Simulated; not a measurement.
## BP: a vibration from a frozen displacement

Computed with DFT PBE, scalar-relativistic, plane waves, PAW. The runs took a 420 eV cutoff, a Γ-centred 6×6×6 mesh and Gaussian smearing (0.05 eV). No spin polarisation. Energies are free energies at this smearing, counted from the undisturbed cell; pressure is positive in compression.

Reference structure (as given, not relaxed at this level; it stands at 1.1 GPa):

```
B P
1.0
     4.53800    0.00000    0.00000
     0.00000   -4.53800    0.00000
     0.00000    0.00000   -4.53800
B P
4 4
Cartesian
  0.0000 -2.2690 -2.2690
  2.2690 0.0000 -2.2690
  2.2690 -2.2690 0.0000
  0.0000 0.0000 0.0000
  3.4035 -3.4035 -3.4035
  1.1345 -1.1345 -3.4035
  1.1345 -3.4035 -1.1345
  3.4035 -1.1345 -1.1345
```

Atom 5 (P) is moved by x along the Cartesian unit vector (0.577, 0.577, 0.577); the cell and all other atoms stay fixed. The cell's volume is 93.45 Å³; the moved atoms weigh 30.974 u together and the others 136.161 u.

```
  x (Å)  ΔE (meV/cell) total force on the moved atoms along the move (eV/Å) pressure (GPa)
-0.3000         796.29                                                4.5996          2.7048
-0.2250         477.91                                                3.8471          2.1053
-0.1500         225.77                                                2.8316          1.6076
-0.0750          59.84                                                1.5495          1.2606
 0.0000           0.00                                                0.0000          1.1295
 0.0750          67.30                                               -1.8490          1.2862
 0.1500         286.45                                               -4.0634          1.8144
 0.2250         688.57                                               -6.7503          2.8130
 0.2625         970.59                                               -8.3187          3.5247
 0.3000        1314.77                                              -10.0705          4.3997
```

Question: What frequency belongs to this motion?

Answer: The force constant is k = −dF/dx = 22.656 eV/Å², from the parabola through x = -0.0750, 0 and 0.0750. In every cell the moved atoms swing against the rest, so the mass is μ = m₁m₂/(m₁ + m₂) = 25.234 u, and ν̃ = 521.5 cm⁻¹ × √(|k|/μ) = 494 cm⁻¹, at this cell's pressure of 1.1 GPa. The pattern needn't be a normal mode: ν̃² is then a weighted mean of the squared nonzero frequencies at the zone centre of this cell, taken without macroscopic field, so it lies between the lowest and the highest of them.

Question: How far does the harmonic law reach?

Answer: At x = -0.300 Å, kx²/2 = 1019.54 meV against the computed 796.29 meV (-21.9 %): the well softens in this direction at large amplitude.

The well is markedly lopsided: at 0.3000 Å the displacement costs 1314.77 meV, against 796.29 meV at -0.3000 Å. Positive x drives the phosphorus atom straight at one of its four boron neighbours, shortening a stiff covalent bond and meeting steep overlap repulsion. Negative x stretches that bond and takes the atom towards the open side of its tetrahedron. The site has no inversion centre, so a cubic term is allowed, and it accounts for most of the departure from the parabola; the softening on one side is matched by hardening on the other.

The 494 cm⁻¹ lies well below the known zone-centre optical phonon of BP, but this is no failure of the functional. In that phonon the light boron sublattice does most of the moving, whereas displacing a single heavy phosphorus atom also mixes in folded zone-boundary modes, many of them acoustic in character. The pressure rises for either sign of x, which suggests that the restoring force stiffens on compression, as is usual for bond-stretching motion.

Timing: 10 of the runs behind this (PBE single point; inputs of 8 atoms) needed 2.5 to 4.2 s of wall time each (median 3.1 s), on 2 threads of Arm Neoverse V2. Launch command: `dft run input.yaml --threads 2 --pin off --max-ram 5120MiB --backend cpu --events-out ev --progress --plain --runs-dir out`. The hosts were shared, so the times are rough. The program was a development build.
